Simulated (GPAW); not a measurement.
The system is ScAs.

```
CELL_PARAMETERS angstrom
0.00000 2.73200 2.73200
2.73200 0.00000 2.73200
2.73200 2.73200 0.00000
ATOMIC_POSITIONS crystal
As 0.50000 0.50000 0.50000
Sc 0.00000 0.00000 0.00000
```

* Program: GPAW 26.7.0
* Task: relaxation of cell and atoms
* Functional: revPBE
* Dispersion: D4
* Potentials or basis: the program's PAW data sets (release 1.2.1) made for this functional
* Cutoff: 600 eV
* Basis: pw
* k mesh: 8 × 8 × 8
* Occupations: fermi-dirac, width 0.05 eV
* Spin: no spin polarisation

At the start: pressure -2.4 GPa; volume 20.39 Å³/atom.

Q: Where does the relaxation end?

A: Over 11 steps the energy falls by 3.9 meV/atom and the volume is 19.82 Å³/atom (-2.8 %); space group Fm-3m (No. 225, to 0.05 Å).

The path:
```csv
step,energy change (eV),largest force (eV/Å),pressure (GPa),volume (Å³)
1,0.0000,0.0000,-2.35,40.78
2,-0.0024,0.0000,-1.97,40.60
3,-0.0058,0.0000,-1.26,40.27
4,-0.0078,0.0000,-0.31,39.84
5,-0.0072,0.0000,0.74,39.40
6,-0.0072,0.0000,0.70,39.41
7,-0.0073,0.0000,0.64,39.44
8,-0.0075,0.0000,0.55,39.47
9,-0.0076,0.0000,0.43,39.52
10,-0.0078,0.0000,0.30,39.58
11,-0.0079,0.0000,0.16,39.64
```

Final structure:
```xyz
2
Lattice="0.0000 2.7063 2.7063 2.7063 0.0000 2.7063 2.7063 2.7063 0.0000" Properties=species:S:1:pos:R:3 pbc="T T T"
As    2.7063    2.7063    2.7063
Sc    0.0000    0.0000    0.0000
```

Caveat: the real-space grid changes only in steps as the cell moves; pairwise dispersion overbinds metals, which lowers pressure and volume.

Cost: the revPBE+D4 cell relaxation behind this (2 atoms in its input) took 5 min on one thread of Arm Neoverse V1. The host was shared with other jobs, which can slow a run.
